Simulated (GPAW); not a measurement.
Wanted: an ASE script for a GPAW 26.7.0 run.

| Property | Result |
| --- | --- |
| Task | relaxation of cell and atoms |
| Functional | LDA |
| Potentials or basis | the program's PAW data sets (release 1.2.1) made for this functional |
| Cutoff | 600 eV |
| Basis | pw |
| k mesh | 8 × 8 × 8 |
| Occupations | fermi-dirac, width 0.05 eV |
| Spin | no spin polarisation |
| Maxiter | 150 |
| Optimizer | BFGS |
| Fmax | 0.02 eV/Å |
| Max steps | 100 |
| Convergence | density=1e-05 forces=0.0001 |

PbSe (Clausthalite):

```
CELL_PARAMETERS angstrom
0.00000 3.06065 3.06065
3.06065 0.00000 3.06065
3.06065 3.06065 0.00000
ATOMIC_POSITIONS crystal
Pb 0.00000 0.00000 0.00000
Se 0.50000 0.50000 0.50000
```

One way to write it, as run:

run.py

```python
from ase import Atoms
from ase.filters import FrechetCellFilter
from ase.io import write
from ase.optimize import BFGS
from gpaw import GPAW, PW

atoms = Atoms(['Pb', 'Se'],
              cell=[[0.0, 3.06065, 3.06065],
                    [3.06065, 0.0, 3.06065],
                    [3.06065, 3.06065, 0.0]],
              scaled_positions=[[0.0, 0.0, 0.0],
                                [0.5, 0.5, 0.5]],
              pbc=True)

calc = GPAW(mode=PW(600),
            xc='LDA',
            kpts={'size': (8, 8, 8), 'gamma': True},
            occupations={'name': 'fermi-dirac', 'width': 0.05},
            nbands=19,
            convergence={'density': 1e-05, 'forces': 0.0001},
            maxiter=150,
            txt='gpaw.txt')
atoms.calc = calc
opt = BFGS(FrechetCellFilter(atoms), trajectory='relax.traj', logfile='-')
done = opt.run(fmax=0.02, steps=100)
calc.write('gs.gpw')
write('result.traj', atoms)
print('Converged:', done)
print('Cell:', atoms.cell.cellpar().round(4))
print('Volume:', round(atoms.get_volume(), 4))
print(atoms.get_scaled_positions().round(5))
```

Potentials or basis: the program's PAW data sets (release 1.2.1) made for this functional, pw.

Run with:

```bash
$ OMP_NUM_THREADS=1 python run.py
```

Results of the run:

```json
{
 "Relaxed volume": "27.37 Å³/atom",
 "Relaxed cell": "a = 4.262 Å, b = 4.262 Å, c = 4.262 Å, α = 60.00°, β = 60.00°, γ = 60.00°",
 "Space group after relaxing (to 0.05 Å)": "Fm-3m (No. 225)",
 "Energy gained by relaxing": "9.3 meV/atom",
 "Ionic steps": "3",
 "Pressure after relaxing": "0.1 GPa",
 "Band gap on the k mesh": "0.02 eV, direct"
}
```

Caveat: the real-space grid changes only in steps as the cell moves; spin-orbit coupling is left out, which as a rule narrows the gap of such compounds by several tenths of an eV.

It took 52 s on 1 thread of Arm Neoverse V1, with other jobs on the host, peak memory 0.2 GiB.
